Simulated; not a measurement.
# AlBO₃: a line through a two-coordinate scan

An exercise on one series of results from a longer session: the logs are not shown, and one member is left open.

Computed with an electronic-structure code (DFT PBE, scalar-relativistic, plane waves, PAW, unless a step's input says otherwise).

39 further runs of the same task are left out: 39 set aside as unsound or not needed.

## The system as given

Symmetry: R-3c, No. 167, trigonal system. Conventional cell: a = 4.505 Å, b = 4.505 Å, c = 13.921 Å, α = 90.00°, β = 90.00°, γ = 120.00°. Al (site symmetry -3) is surrounded by 6 O at 1.95 Å. Around B (site symmetry 32) lie 3 O at 1.39 Å. O (site symmetry 2) is surrounded by 1 B at 1.39 Å and 2 Al at 1.95 Å.

Coordinates:

```cif
data_structure
_symmetry_space_group_name_H-M 'P 1'
_symmetry_Int_Tables_number 1
_cell_length_a 5.3197
_cell_length_b 5.3197
_cell_length_c 5.3197
_cell_angle_alpha 50.104
_cell_angle_beta 50.104
_cell_angle_gamma 50.104
_cell_volume 81.57
loop_
_atom_site_label
_atom_site_type_symbol
_atom_site_fract_x
_atom_site_fract_y
_atom_site_fract_z
_atom_site_occupancy
Al1 Al 0.50000 0.50000 0.50000 1
Al2 Al 0.00000 0.00000 0.00000 1
B1 B 0.75000 0.75000 0.75000 1
B2 B 0.25000 0.25000 0.25000 1
O1 O 0.44229 0.05771 0.75000 1
O2 O 0.75000 0.44229 0.05771 1
O3 O 0.05771 0.75000 0.44229 1
O4 O 0.55771 0.94229 0.25000 1
O5 O 0.25000 0.55771 0.94229 1
O6 O 0.94229 0.25000 0.55771 1
```

This cell was relaxed beforehand with the same method: volume 8.16 Å³/atom, gap on the mesh 5.87 eV.

## Plan of the line

The energy is mapped over volume and the cell's shape.

The axes are (1) volume per atom: 9 values from 6.852 to 9.462 Å³; (2) c/a of the conventional cell: 9 values from 2.576 to 3.707.

Nothing else is relaxed (fractional coordinates fixed). Energies count from the relaxed crystal. Points are written as (first, second).

Set-up of the first run:

Input file input.yaml:

```yaml
crystal:
  lattice:
    - [2.2583764188, 1.3038742333, 3.8782345448]
    - [-2.2583764188, 1.3038742333, 3.8782345448]
    - [0.0, -2.6077484667, 3.8782345448]
  atoms:
    - { symbol: Al, position: [0.5, 0.5, 0.5] }
    - { symbol: Al, position: [0.0, 0.0, 0.0] }
    - { symbol: B, position: [0.75, 0.75, 0.75] }
    - { symbol: B, position: [0.25, 0.25, 0.25] }
    - { symbol: O, position: [0.4422870124, 0.0577129876, 0.75] }
    - { symbol: O, position: [0.75, 0.4422870124, 0.0577129876] }
    - { symbol: O, position: [0.0577129876, 0.75, 0.4422870124] }
    - { symbol: O, position: [0.5577129876, 0.9422870124, 0.25] }
    - { symbol: O, position: [0.25, 0.5577129876, 0.9422870124] }
    - { symbol: O, position: [0.9422870124, 0.25, 0.5577129876] }
basis:
  ecutwfc: 520.0
kpoints:
  mp_grid: { grid: [9, 9, 9] }
hamiltonian:
  xc: pbe
scf:
  occupations: { method: gaussian, width: 0.05 }
output:
  forces: true
  stress: true
  eigenvalues: true
```

Command:

```bash
> dft run input.yaml --threads 2 --pin off --max-ram 4096MiB --backend cpu --events-out ev --progress --plain --runs-dir out
```

Steps of the session up to this table: Grid point (6.852 Å³, 2.576); Grid point (7.178 Å³, 2.576); Grid point (7.830 Å³, 2.576); Grid point (8.157 Å³, 2.576); Point (8.483 Å³, 2.576); The run at (8.809 Å³, 2.576); The run at (9.135 Å³, 2.576); Point (9.462 Å³, 2.576).

One table of the session follows, with a row left open; its other results are not shown here.

```
volume per atom (Å³)  energy (meV/atom)  slope (meV/atom per Å³)  pressure (GPa)  band gap on the k-mesh (eV)  largest force on an atom (eV/Å)
               6.852                285                     −247              40                         5.30                             0.89
               7.178                223                     −137              22                         5.21                             1.27
               7.504                  ?                        ?               ?                            ?                                ?
               7.830                189                       23              −4                         5.02                             1.88
               8.157                206                       81             −13                         4.91                             2.12
               8.483                241                      128             −21                         4.56                             2.32
               8.809                289                      166             −27                         4.14                             2.50
               9.135                348                      197             −32                         3.75                             2.65
               9.462                417                      221             −35                         3.39                             2.78
```

Estimate the missing values for volume per atom (Å³) = 7.504.

Worked estimate for «energy (meV/atom)». A straight line through the neighbours (7.178, 223) and (7.830, 189) gives 223 + (189 − 223) × (7.504 − 7.178) / (7.830 − 7.178) = 206; a parabola fitted to 4 rows on both sides gives 193.

**Answer.** energy (meV/atom): 193; slope (meV/atom per Å³): −49; pressure (GPa): 8; band gap on the k-mesh (eV): 5.11; largest force on an atom (eV/Å): 1.59. In «energy (meV/atom)» the line misses by +13 and the parabola by +0.

Energies count from the relaxed crystal. Rows without a step come from runs not printed here or follow by symmetry. Slopes come from the forces (and the stress, where the cell changes), not from differences of energies.

Along the line the energy is lowest at 7.830 Å³, 189 meV/atom from the zero. V·d²E/dV² there is about 260 GPa, a bulk modulus under this line's constraint. The highest point computed, at 9.462 Å³, lies 228 meV/atom above the lowest. A rigid map gives upper bounds: relaxing the other coordinates can only lower a point.

Time and hardware: 10 timed runs behind this (inputs of 10 atoms) took 6.1 s to 10 min of wall time each (median 7.4 s), on 2 threads of Arm Neoverse V2. Among them: PBE single point (8 runs), 6.1 to 8 s each; PBE cell relaxation, 20 s. Each time covers all that its run computed. The hosts were shared, so the times are rough. The program was a development build.
